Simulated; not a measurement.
The system is LaTe.

```xyz
2
Lattice="0.0000 3.2180 3.2180 3.2180 0.0000 3.2180 3.2180 3.2180 0.0000" Properties=species:S:1:pos:R:3 pbc="T T T"
La    0.0000    0.0000    0.0000
Te    3.2180    3.2180    3.2180
```

Base run:

| Quantity | Value |
| --- | --- |
| Program | unnamed code |
| Functional | LDA |
| Potentials or basis | built-in PAW |
| Cutoff | 420 eV (not typed: the program's choice for these potentials) |
| k mesh | 7 × 7 × 7 |
| Occupations | fermi-dirac, width 0.05 eV |
| Spin | no spin polarisation |
| Hubbard terms | La f U = 8 eV |

Its results: band gap on the k mesh none (metal or under the smearing width); pressure -1.3 GPa.

Task: The run is repeated on the same cell with these changes: hubbard terms from La f U = 8 eV to La f U = 4 eV. What comes out?

Result: Band gap on the k mesh none (metal or under the smearing width); pressure -2.0 GPa.

Caveats: the magnetic or orbital state may not be the lowest; spin-orbit coupling is left out, which moves the levels of the heavy elements; U without spin polarisation on a metal has little footing; the PAW data sets come from PBE, with cores solved anew for the run's functional, which leaves a small shift of forces and pressure; the U is typed as a test and isn't derived for this compound.

Of two timed runs behind this (LDA+U band structure; inputs of 2 atoms), the shorter took 3.9 s of wall time and the longer 5 s, on 2 threads of Arm Neoverse V2. Launch command: `dft run input.yaml --threads 2 --pin off --max-ram 5632MiB --backend cpu --events-out ev --progress --plain --runs-dir out`. The hosts were shared with other jobs. The program was a development build.
